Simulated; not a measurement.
# A sheet of TiCl3 under strain

A free-standing layer, 8 atoms in a cell of 5.970 × 5.970 Å at 120° (P-31m), 2.82 Å between its outer nuclei. The program: PBE+D3(BJ), PAW, 420 eV, 6×6×1 mesh. It is strained by x per cent equally along both axes, atoms relaxed; y is the tensile stress along x per length. The small cell can't ripple, as a free sheet would under compression.

```tsv
x (%)	y (N/m)	vacuum level over E_F (eV)
-4.0	-2.19	5.18
-2.0	-0.95	5.20
0.0	-0.01	5.20
2.0	0.65	5.19
4.0	1.03	5.20
7.0	?	?
```

Problem. Fit y = c1 x + c2 x² to the other rows, give the stiffness, and predict the missing row.

Solution. Least squares on the rows shown. y = 0.4020 x − 0.03632 x². The stiffness C11 + C12 is 100 c1 = 40 N/m. At x = 7.0 the fit asked for gives 1.03 N/m. The run gave 1.49 N/m, so the fit is 0.46 N/m too low, 13 % of the span of the series, against an rms of 0.006 N/m on the fitted rows. The row lies outside the fitted range. With a term in x³ added, a fit to the same known rows predicts 1.09 N/m, no real gain. The parabola turns at x = 5.5, between the two outer rows, which can neither show nor exclude a turn there.

In the withheld run the vacuum level lies 5.26 eV over E_F.

Wall-clock times with 8 atoms in the input, where recorded: PBE+D3(BJ) relaxation (5 runs), 57 to 82 s each on 4 threads; PBE+D3(BJ) cell relaxation (2 runs), 65 s to 4.6 min each on 1 to 4 threads. They ran on various Arm Neoverse and Intel Xeon processors. Each time covers all that its run computed. The hosts were shared, and the program was a development build.
